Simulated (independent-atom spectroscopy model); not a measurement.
Calculated thin-foil intensities (RBEB ionisation, xraylib yields and rates) for an ideal detector. Only a fixed set of main lines is modelled (Kα, Kβ; from Sc Lℓ, Lη, Lα, Lβ1-4,6,15, Lγ1-3; from Gd Mα and Mβ, which are rough), and Siegbahn partners within 80 eV are merged at their weighted mean. Lines under 0.5 % are left out. Conditions: 300 keV beam, spectrum up to 40 keV.

Question: Which composition gives this spectrum?

```csv
energy (keV),relative intensity
0.525,100.0
1.254,50.3
3.045,2.5
3.272,0.80
3.443,65.8
3.663,27.9
3.734,11.7
3.905,7.8
4.132,3.4
4.376,2.3
25.044,7.6
25.271,14.2
28.471,4.0
29.111,0.75
```

In this model the signal per atom, relative to the largest, is 0.507 for the peak at 0.525, 0.765 for the peak at 1.254, 1.00 for the peak at 3.443.

A. Mg₂Sn₃O₈
B. MgSn₂O₅
C. MgSnO₃
D. Mg₂SnO₄

Answer: C. Assignments: 0.525 O Kα1,2, 1.254 Mg Kα1,2, 3.045 Sn Lℓ, 3.272 Sn Lη, 3.443 Sn Lα1,2, 3.663 Sn Lβ1, 3.734 Sn Lβ3,4, 3.905 Sn Lβ2,15, 4.132 Sn Lγ1, 4.376 Sn Lγ2,3, 25.044 Sn Kα2, 25.271 Sn Kα1, 28.471 Sn Kβ1,3, 29.111 Sn Kβ2. Intensity over signal per atom gives O 100.0/0.507 ≈ 200, Mg 50.3/0.765 ≈ 66, Sn 65.8/1.00 ≈ 66, in the ratio 3 : 1 : 1.
